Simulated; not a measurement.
Task: a comparison of functionals at one structure of ThRu2, space group Fd-3m, with the DFT code, driven from Python. Give the script and its output. Settings (first run): PBEsol, PAW, the default cutoff (420 eV here), 3×3×3 k-points, Methfessel-Paxton smearing of 0.02 eV. The script varies functional: pbesol, blyp, lda.

```cif
data_structure
_symmetry_space_group_name_H-M 'P 1'
_symmetry_Int_Tables_number 1
_cell_length_a 5.4108
_cell_length_b 5.4108
_cell_length_c 5.4108
_cell_angle_alpha 60.000
_cell_angle_beta 60.000
_cell_angle_gamma 60.000
_cell_volume 112.01
loop_
_atom_site_label
_atom_site_type_symbol
_atom_site_fract_x
_atom_site_fract_y
_atom_site_fract_z
_atom_site_occupancy
Th1 Th 0.00000 0.00000 0.00000 1
Th2 Th 0.25000 0.25000 0.25000 1
Ru1 Ru 0.62500 0.62500 0.62500 1
Ru2 Ru 0.12500 0.62500 0.62500 1
Ru3 Ru 0.62500 0.62500 0.12500 1
Ru4 Ru 0.62500 0.12500 0.62500 1
```

`xc_thru2.py`
```python
"""One structure of ThRu2 under several functionals."""

import argparse

import dft as az
import numpy as np
import pandas as pd

parser = argparse.ArgumentParser(description="One structure of ThRu2 under several functionals.")
parser.add_argument("--mixing-beta", type=float, required=True, help="density mixing step")
parser.add_argument("--scf-tol", type=float, required=True, help="SCF tolerance (eV)")
parser.add_argument("--extra-bands", type=int, required=True, help="empty bands")
parser.add_argument("--sigma", type=float, required=True, help="smearing width (eV)")
args = parser.parse_args()


def main() -> None:
    vectors = np.array([
        [0.0, 3.826, 3.826],
        [3.826, 0.0, 3.826],
        [3.826, 3.826, 0.0],
    ])
    xtal = (
        az.Lattice.of(vectors)
        .atom("Th", (0.0, 0.0, 0.0))
        .atom("Th", (0.25, 0.25, 0.25))
        .atom("Ru", (0.625, 0.625, 0.625))
        .atom("Ru", (0.125, 0.625, 0.625))
        .atom("Ru", (0.625, 0.625, 0.125))
        .atom("Ru", (0.625, 0.125, 0.625))
    )

    setup = (
        xtal.calculation()
        .accuracy("low")
        .kpoints(3, center="gamma")
        .mixing("anderson", ndim=6, beta=args.mixing_beta)
        .scf(tolerance=args.scf_tol, extra_bands=args.extra_bands)
        .occupations(az.OccupationsMethod.METHFESSEL_PAXTON, width=args.sigma)
        .stress()
    )

    rows = []
    for value in ["pbesol", "blyp", "lda"]:
        rep = setup.functional(value).run(threads=1, pin="off").report
        rows.append((value, rep["free_energy_ev"] / len(rep["lattice"]["sites"]), rep["n_iterations"], sum(rep["stress_gpa"][i][i] for i in range(3)) / 3, rep["n_kpoints"]))

    table = pd.DataFrame(rows, columns=["functional", "F/atom (eV)", "iterations", "P (GPa)", "k-points"])
    print(table.round(5).to_string(index=False))


if __name__ == "__main__":
    main()
```

Output of `python xc_thru2.py --mixing-beta 0.4 --scf-tol 1e-06 --extra-bands 12 --sigma 0.02`:
```text
DeckWarning: basis.ecutwfc = 420 eV, auto-derived from the records' recommended cutoffs: set by Th (normal level)
DeckWarning: output.stress: scf.convergence.dr2_threshold = 1e-6 eV is looser than the 6e-10 eV advised for a printed stress (1e-10 eV for each atom of the cell: 6). What an SCF threshold leaves in a [...]
functional  F/atom (eV)  iterations  P (GPa)  k-points
    pbesol  -8229.97788           6 -6.06411         4
      blyp  -8350.39434           7 10.42102         4
       lda  -8129.90123           6 -9.65074         4
```
(Warnings from the package without file and line, shortened.)

From lowest to highest: LDA (-9.7 GPa), PBEsol (-6.1 GPa) and BLYP (10.4 GPa). At a fixed cell a lower pressure usually means a smaller equilibrium volume, so LDA prefers the smallest cell and BLYP the largest.

Reading the output:
- BLYP can be off by several per cent in the lattices of metals, and by several GPa in the pressure at a fixed cell.
- For a metal this mesh is far too coarse, so the numbers only illustrate the procedure.
- Pressure is positive in compression.
- Spin-orbit coupling, which matters for elements this heavy, is left out.
- The structure is a deposited one; some such entries were measured under pressure or heat, so a shift against it needn't be the functional's error alone.
- Total energies of different functionals can't be compared; pressures, moments and gaps at this one structure can.
- Wall time of the script: 11 s on 1 thread of Arm Neoverse N1 (shared host), peak memory 0.49 GiB.
